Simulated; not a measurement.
# FeN: levels along high-symmetry lines

```
Fe N
1.0
     2.75700    0.00000    0.00000
    -1.37850    2.38763    0.00000
     0.00000    0.00000    4.42800
Fe N
2 2
Direct
  0.00000 0.00000 0.00000
  0.00000 0.00000 0.50000
  0.33333 0.66667 0.25000
  0.66667 0.33333 0.75000
```

Atom numbers follow the list: Fe1, Fe2, N3, N4.

The geometry is COD entry 1524693, unchecked; take it as a test cell.

The program flagged that states of this open shell with less symmetry than the crystal's exist; other states may lie lower.

Computed with DFT, PBE, all-electron LAPW, scalar-relativistic.

The runs use a Γ-centred 15×15×8 k mesh, Fermi–Dirac smearing of 0.05 eV, basis error target 1 meV/atom, spin-polarised from start moments Fe1 3, Fe2 3 μB, ending with a cell moment of 1.73 μB.

Points in fractions of the reciprocal vectors of this cell: Γ (0, 0, 0), M (0.5, 0, 0), K (0.333, 0.333, 0), A (0, 0, 0.5), L (0.5, 0, 0.5), H (0.333, 0.333, 0.5). The path joins them by straight lines in the order Γ–M–K–Γ–A–L–H–A–L; legs that retrace an earlier one aren't tabulated. Energies are in eV from the Fermi level.

Metal or insulator at this level of theory?

No gap opens: metallic or semimetallic.

Tabulate bands 20 to 27 of the spin-up channel, counted from the lowest band of the run, along the path.


```tsv
k (1/Å)	point	band 20	band 21	band 22	band 23	band 24	band 25	band 26	band 27
0.00	Γ	-2.31	-1.67	-1.67	-1.49	-0.52	-0.52	1.43	4.00
0.33		-2.12	-1.35	-1.13	-1.02	-0.54	0.47	1.35	3.33
0.66		-1.62	-1.29	-0.94	-0.59	-0.57	0.97	2.16	2.16
0.99		-1.51	-1.08	-0.89	-0.75	-0.63	0.40	1.51	3.29
1.32	M	-1.63	-1.21	-0.88	-0.83	-0.60	0.01	1.51	3.66
1.51		-1.59	-1.23	-0.86	-0.69	-0.61	-0.01	1.61	3.51
1.70		-1.48	-1.26	-0.97	-0.79	-0.06	-0.05	1.82	2.93
1.89		-1.31	-1.30	-1.15	-0.96	-0.13	0.74	2.03	2.37
2.08	K	-1.30	-1.30	-1.13	-1.13	-0.17	1.57	1.57	2.15
2.46		-1.34	-1.07	-0.90	-0.90	-0.33	0.54	2.20	2.33
2.84		-1.32	-1.30	-0.91	-0.69	-0.46	0.96	2.41	2.55
3.21		-2.05	-1.27	-1.14	-0.90	-0.55	0.73	1.32	3.26
3.59	Γ	-2.31	-1.67	-1.67	-1.49	-0.52	-0.52	1.43	4.00
3.77		-2.86	-1.60	-1.36	-1.36	-0.25	-0.25	1.17	3.88
3.95		-2.68	-1.79	-1.41	-1.41	0.49	0.53	0.53	3.55
4.13		-2.40	-1.70	-1.70	-1.69	-0.36	1.44	1.44	3.01
4.30	A	-2.06	-2.06	-2.06	-1.16	-1.16	2.29	2.29	2.29
4.63		-2.23	-2.01	-2.01	-0.78	-0.78	1.93	1.93	2.30
4.96		-2.64	-1.75	-1.75	-0.35	-0.35	1.78	1.78	2.21
5.29		-2.83	-1.26	-1.26	-0.51	-0.51	1.94	1.94	2.42
5.62	L	-2.78	-0.97	-0.97	-0.65	-0.65	1.74	1.74	2.81
5.81		-2.68	-0.98	-0.98	-0.68	-0.68	1.42	1.42	3.08
6.00		-2.45	-1.12	-1.12	-0.61	-0.61	0.94	0.94	3.44
6.19		-2.22	-1.43	-1.43	-0.32	-0.32	0.53	0.53	3.68
6.38	H	-2.06	-1.63	-1.63	-0.01	-0.01	0.23	0.23	3.77
6.76		-2.41	-1.08	-1.08	-0.80	-0.80	0.86	0.86	3.40
7.14		-2.47	-1.79	-1.79	-0.34	-0.34	1.31	1.31	2.64
7.52		-2.22	-2.05	-2.05	-0.68	-0.68	1.82	1.82	2.32
7.90	A	-2.06	-2.06	-2.06	-1.16	-1.16	2.29	2.29	2.29
```

The run behind this (4 atoms in its input) took 3.5 min of wall time on one thread (processor not recorded). The program was a development build.
